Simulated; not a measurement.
Sensitivity of the gradients in ZnH4N2O8 to the input

Cell: an entry of the Crystallography Open Database (COD) whose atoms were relaxed with PBE, the cell held.

Space group P2_1/c (No. 14); a = 5.7540, b = 5.9780, c = 8.5570 Å, β = 91.03°.

| site | Wyckoff | site symmetry | x | y | z |
| --- | --- | --- | --- | --- | --- |
| Zn | 2d | -1 | 0.5000 | 0.0000 | 0.5000 |
| H3 | 4e | 1 | 0.6849 | 0.3282 | 0.3873 |
| H7 | 4e | 1 | 0.9014 | 0.2167 | 0.4693 |
| N | 4e | 1 | 0.2477 | 0.3449 | 0.2972 |
| O15 | 4e | 1 | 0.0708 | 0.4184 | 0.2346 |
| O19 | 4e | 1 | 0.4495 | 0.3784 | 0.2409 |
| O23 | 4e | 1 | 0.2347 | 0.2302 | 0.4237 |
| O27 | 4e | 1 | 0.7370 | 0.2548 | 0.4850 |

One atom of each set is listed.

Reference run. Method: Kohn–Sham DFT, PBE, plane waves and PAW, scalar-relativistic, 420 eV cutoff, Γ-centred 4×4×3 k-points, Fermi–Dirac smearing 0.02 eV.

Q: The input is changed as follows: `accuracy`: not typed → high. What happens to V_zz (10²¹ V/m²) and η?

A: 

| site | V_zz reference | η reference | V_zz changed | η changed |
| --- | --- | --- | --- | --- |
| Zn | -5.65 | 0.32 | -5.65 | 0.32 |
| H3 | 3.48 | 0.11 | 3.48 | 0.11 |
| H7 | 3.50 | 0.11 | 3.50 | 0.11 |
| N | -1.52 | 0.75 | -1.52 | 0.75 |
| O15 | -20.5 | 0.90 | -20.5 | 0.90 |
| O19 | 21.5 | 0.49 | 21.5 | 0.49 |
| O23 | 21.6 | 0.48 | 21.6 | 0.48 |
| O27 | -12.64 | 0.74 | -12.64 | 0.74 |

All printed values agree.

On the reference run: The lattice is static: at room temperature water may turn and average the couplings of its hydrogen.

Timing: of two timed runs behind this (inputs of 30 atoms), the shorter took 23 s of wall time and the longer 2.1 min, on 4 threads of Arm Neoverse V1. Launch command: `dft run input.yaml --threads 4 --pin off --max-ram 8192MiB --backend cpu --events-out ev --progress --plain --runs-dir out`. The hosts were shared with other jobs. The program was a development build.
